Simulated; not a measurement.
# NiH: levels with and without spin–orbit coupling

```xyz
2
Lattice="0.0000 1.8387 1.8387 1.8387 0.0000 1.8387 1.8387 1.8387 0.0000" Properties=species:S:1:pos:R:3 pbc="T T T"
Ni    0.0000    0.0000    0.0000
H     1.8387    1.8387    1.8387
```

Atoms are numbered in the order listed.

The cell is the one relaxed in the Materials Project (mp-24719), not relaxed further here; entries there can be hypothetical.

Spin polarisation is left out, and whether a magnetic state lies lower isn't shown here.

Levels of theory: DFT, LDA, all-electron LAPW, scalar-relativistic; DFT, LDA, all-electron LAPW, Dirac equation with spin-orbit coupling.

Sampling and basis: a Γ-centred 15×15×15 k mesh, Fermi–Dirac smearing of 0.05 eV, basis error target 0.5 meV/atom, no spin polarisation.

Levels between -8 and 5 eV, each run counted from its own valence-band top where it has a gap, else its Fermi level. Scalar levels are listed once for both spins; with the coupling every spinor state is counted. Levels near the edges of the range can cross them.

Question: At Γ (0.000, 0.000, 0.000) the scalar-relativistic levels are -2.11 (×3), -1.25 (×2). What are they with spin–orbit coupling?

Answer: -2.18 (×4), -2.03 (×2), -1.25 (×4).

Cost: of two timed runs behind this (inputs of 2 atoms), the shorter needed 23 s of wall time and the longer 1.7 min, on one thread (processor not recorded). The program was a development build.
